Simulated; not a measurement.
# InPd: a relaxation

The task is a relaxation on InPd. The structure is shown as the input types it.

Program: an electronic-structure code. Level of theory: DFT, PBEsol, PAW with the program's default frozen-core files, scalar-relativistic; relaxation of cell and atoms. These are calculated values, not measurements.

### 1 The system as given

It takes space group Pm-3m (No. 221, cubic). Conventional cell: a = 3.272 Å, b = 3.272 Å, c = 3.272 Å, α = 90.00°, β = 90.00°, γ = 90.00°. In (site symmetry m-3m) is surrounded by 8 Pd at 2.83 Å. Around Pd (site symmetry m-3m) lie 8 In at 2.83 Å.

Structure file:

```
In Pd
1.0
     3.27188    0.00000    0.00000
     0.00000    3.27188    0.00000
     0.00000    0.00000    3.27188
In Pd
1 1
Direct
  0.00000 0.00000 0.00000
  0.50000 0.50000 0.50000
```

### 2 The calculation

input.yaml

```yaml
crystal:
  lattice:
    - [3.27188478, 0.0, 0.0]
    - [0.0, 3.27188478, 0.0]
    - [0.0, 0.0, 3.27188478]
  atoms:
    - { symbol: In, position: [0.0, 0.0, 0.0] }
    - { symbol: Pd, position: [0.5, 0.5, 0.5] }
kpoints:
  mp_grid: { grid: [1, 1, 1] }
scf:
  occupations: { method: fermi_dirac, width: 0.1 }
  max_iter: 75
hamiltonian:
  xc: pbesol
  pseudopotentials: { kind: paw }
relax:
  f_tol: 0.002
  max_steps: 80
  cell: {}
output:
  forces: true
  stress: true
```

The run is started by

```bash
$ dft run input.yaml --threads 1 --pin off --max-ram 3072MiB --backend cpu --events-out ev --progress --plain --runs-dir out
```

What happens when this is run?

This run ends as converged. Convergence says nothing about whether the input makes sense.

In the input, kpoints.mp_grid.grid is [1, 1, 1]. The zone is sampled at a single point, which suits only large cells or molecules.

To check: set kpoints.mp_grid.grid to [12, 12, 12].

Cost: of two timed runs behind this (inputs of 2 atoms), the shorter took 1.4 s of wall time and the longer 8.4 s, on one thread of Intel Xeon 6975P-C (Granite Rapids). Among them: PBEsol relaxation, 8.4 s. The hosts were shared, and the program was a development build.
